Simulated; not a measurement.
TaRu:

```
Ta Ru
1.0
     1.65412   -2.34161    0.00000
     1.65412    2.34161    0.00000
     0.00000    0.00000    4.16242
Ta Ru
1 1
Direct
  0.50000 0.50000 0.50000
  0.00000 0.00000 0.00000
```

The cell comes from a database or a generator and needn't be the stable form of this composition.

```yaml
Program: an electronic-structure code
Task: relaxation of cell and atoms
Functional: HSEsol
Potentials_or_basis: built-in PAW
Cutoff: "420 eV (not typed: the program's choice for these potentials)"
k_mesh: 5 × 5 × 4
Occupations: fermi-dirac, width 0.05 eV
Spin: no spin polarisation
```

At the start: volume 16.12 Å³/atom.

Q: Where does the relaxation end?

A: It ends after 17 steps and the volume is 15.34 Å³/atom (-4.9 %); space group P4/mmm (No. 123, to 0.05 Å).

The path:
```csv
step,energy change (eV),largest force (eV/Å),volume (Å³)
1,0.0000,0.0000,32.24
2,-0.0586,0.0000,31.00
3,-0.0822,0.0000,30.72
4,-0.1455,0.0000,30.51
5,-0.2434,0.0000,30.42
6,-0.3894,0.0000,30.30
7,-0.5327,0.0000,30.50
8,-0.5921,0.0000,30.39
9,-0.5936,0.0000,30.40
10,-0.5936,0.0000,30.43
11,-0.6432,0.0000,30.43
12,-0.6552,0.0000,30.60
13,-0.6617,0.0000,30.68
14,-0.6628,0.0000,30.66
15,-0.6629,0.0000,30.68
16,-0.6629,0.0000,30.68
17,-0.6631,0.0000,30.68
```

Final structure:
```
CELL_PARAMETERS angstrom
2.12826 -2.12851 0.00000
2.12826 2.12851 0.00000
0.00000 0.00000 3.38589
ATOMIC_POSITIONS crystal
Ta 0.50000 0.50000 0.50000
Ru 0.00000 0.00000 0.00000
```

Caveat: the k mesh is coarse (spacing up to 0.47 Å⁻¹), so the values aren't converged, least of all with exact exchange; the plane-wave basis is chosen anew once the cell has moved, so the energies of steps on either side of that aren't comparable; the PAW data sets come from PBE, with cores solved anew for the run's functional, which leaves a small shift of forces and pressure.

Timing: the HSEsol cell relaxation behind this (2 atoms in its input) needed 5.3 min (wall time) on one NVIDIA H100 GPU, with 2 threads of AMD EPYC 7R13 (Zen 3). The host was shared with other jobs. The program was a development build.
